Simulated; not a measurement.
## Structure relaxation of Ta2H

These are results of DFT PBE, scalar-relativistic, plane waves, PAW, not measurements. Cutoff 420 eV, Γ-centred k mesh, Gaussian smearing, no spin polarisation in the final step.

This is the end of a relaxation of cell and atoms.

```yaml
crystal:
  lattice:
    - [1.71183, -2.38500, 0.00000]
    - [1.71183, 2.38500, 0.00000]
    - [0.00000, 0.00000, 4.79878]
  atoms:
    - { symbol: Ta, position: [0.00000, 0.50000, 0.26434] }
    - { symbol: Ta, position: [0.50000, 0.00000, 0.73566] }
    - { symbol: H, position: [0.00000, 0.00000, 0.00000] }
```

Formation energies are uncorrected and refer to the elements' standard structures at the same level (H₂ as a molecule).

Problem. What space group does it have?

Solution. C222 (No. 21). Conventional cell: a = 3.424 Å, b = 4.770 Å, c = 4.799 Å. Around Ta lie 2 H at 1.94 Å; around H lie 4 Ta at 1.94 Å.

Problem. How far does it lie from the elements in energy?

Solution. -0.16 eV/atom.

Problem. Is it a metal?

Solution. Yes, bands cross the Fermi level on the 16×16×10 mesh.

The final run used a 16×16×10 mesh on its 3-atom cell and 0.10 eV smearing. For metals, differences of a few meV/atom aren't resolved. Spin–orbit coupling is left out.

Cost: 2 runs of about 1.6 core-minutes in all, on Intel Xeon 6975P-C (Granite Rapids) (shared hosts).